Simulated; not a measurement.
# CaF2: Quadrupolar parameters

The cell is a Materials Project structure (computed, not necessarily an observed phase), taken as it stands.

```cif
data_CaF2
_symmetry_space_group_name_H-M 'Pnma'
_symmetry_Int_Tables_number 62
_cell_length_a 5.9291
_cell_length_b 3.5636
_cell_length_c 6.9918
_cell_angle_alpha 90.000
_cell_angle_beta 90.000
_cell_angle_gamma 90.000
loop_
_atom_site_label
_atom_site_type_symbol
_atom_site_symmetry_multiplicity
_atom_site_Wyckoff_symbol
_atom_site_fract_x
_atom_site_fract_y
_atom_site_fract_z
Ca Ca 4 c 0.2491 0.2500 0.8881
F5 F 4 c 0.4786 0.2500 0.1657
F9 F 4 c 0.6435 0.7500 0.4265
```

One atom of each set is listed.

Computed with an electronic-structure code: DFT, PBE, plane waves and PAW, scalar-relativistic, 420 eV cutoff, Γ-centred 4×6×3 k-points, Fermi–Dirac smearing 0.02 eV.

C_Q = eQV_zz/h, which is 24.18 MHz for Q = 1 b and V_zz = 10²¹ V/m²; η = (V_xx − V_yy)/V_zz.

⁴³Ca: I = 7/2, Q = -40.80 mb. Nuclear quadrupole moments: year-2017 set (Pyykkö).

```
site  atoms          first shell  V_zz (10²¹ V/m²)     η  C_Q (MHz)
  Ca      4   9 F at 2.29–2.72 Å             -1.76  0.73       1.74
  F5      4  5 Ca at 2.37–2.72 Å             -1.52  0.15          –
  F9      4  4 Ca at 2.29–2.34 Å              1.56  0.17          –
```

F has no stable isotope with a ground-state quadrupole moment in the table, so no C_Q is given.

Hardware: 1 thread of Intel Xeon Platinum 8375C CPU @ 2.90GHz (Ice Lake) (x86_64; 2 cores open to the job, memory cap 2.5 GiB, no GPU), a shared host with a load of 0.2 a core. Wall time 10 s, CPU time 10 s, peak memory 0.52 GiB.
